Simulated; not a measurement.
Runs of the program on BiO. It takes space group R3m (No. 160, trigonal). Conventional cell: a = 4.000 Å, b = 4.000 Å, c = 9.367 Å, α = 90.00°, β = 90.00°, γ = 120.00°. Around Bi (site symmetry 3m) lie 4 O at 2.41 to 2.44 Å. O (site symmetry 3m) has 4 Bi at 2.41 to 2.44 Å as nearest neighbours. The cell comes from a database or a generator and needn't be the stable form of this composition.

```csv
task,level,potentials or basis,cell,k mesh,cutoff (eV),smearing,basis error allowed,mesh quality,gap on the mesh (eV),pressure (GPa),largest force (eV/Å)
density of states,PBE,all-electron PAW datasets made for the crystal,as given,8 × 8 × 8,280,fermi-dirac 0.05 eV,-,not flagged,none,0.4,0.01
single point,PBE,"all-electron LAPW, scalar-relativistic",as given,8 × 8 × 8,295,fermi-dirac 0.05 eV,0.001 eV/atom,not flagged,none,0.4,0.01
single point,PBE,"all-electron LAPW, scalar-relativistic",as given,8 × 8 × 8,295,gaussian 0.02 eV,0.001 eV/atom,not flagged,none,0.4,0.01
single point,PBE,"all-electron LAPW, scalar-relativistic",as given,8 × 8 × 8,295,gaussian 0.05 eV,0.001 eV/atom,not flagged,none,0.4,0.01
band structure,PBEsol,"all-electron LAPW, scalar-relativistic",as given,8 × 8 × 8,295,fermi-dirac 0.05 eV,0.001 eV/atom,not flagged,none,(b),0.03
single point,PBE,"all-electron LAPW, scalar-relativistic","atoms moved at random, drawn with an rms of 0.02 Å",4 × 4 × 4,276,fermi-dirac 0.02 eV,0.002 eV/atom,coarse,none,0.5,(c)
single point,RPBE,"all-electron LAPW, scalar-relativistic",as given,8 × 8 × 8,295,gaussian 0.1 eV,0.001 eV/atom,not flagged,none,2.5,-
band structure,LDA,"all-electron LAPW, scalar-relativistic",as given,8 × 8 × 8,295,fermi-dirac 0.05 eV,0.001 eV/atom,not flagged,none,-5.0,(a)
single point,PBE,"all-electron LAPW, scalar-relativistic",as given,5 × 5 × 5,273,fermi-dirac 0.03 eV,0.002 eV/atom,coarse,none,0.4,0.02
```

Alike in all rows: no spin polarisation.

**Question.** Estimate the missing entries.

**Answer.** (a) 0.04; (b) -2.9; (c) 0.05.

Caveats: some runs use coarse meshes; spin-orbit coupling is left out, which moves the levels of the heavy elements; an odd number of electrons without spin polarisation forces a metal; a magnetic or distorted state may lie lower; the k mesh is thin for a metal, which can move the energy by tens of meV per atom (some runs); the program warned that the printed levels may be off, so bands, gaps and densities of states are rough (some runs).

A k mesh can miss the band edges, and the runs leave out spin-orbit coupling on Bi.

A gap of «none» marks a metal or a gap under the smearing width.

Not every run made on this cell is shown here.

Run times: 9 timed runs behind this (inputs of 2 atoms) took 8.5 s to 3 min of wall time each (median 56 s), on one thread of various Arm Neoverse and Intel Xeon processors. For example: RPBE single point, 52 s; PBE single point (5 runs), 8.5 s to 1.7 min each; PBEsol band structure, 2.8 min; LDA band structure, 3 min. Launch command: `dft run input.yaml --threads 1 --pin off --max-ram 3072MiB --backend cpu --events-out ev --progress --plain --runs-dir out`. The times give a sense of scale, and aren't a controlled comparison. The hosts were shared, and the program was a development build.
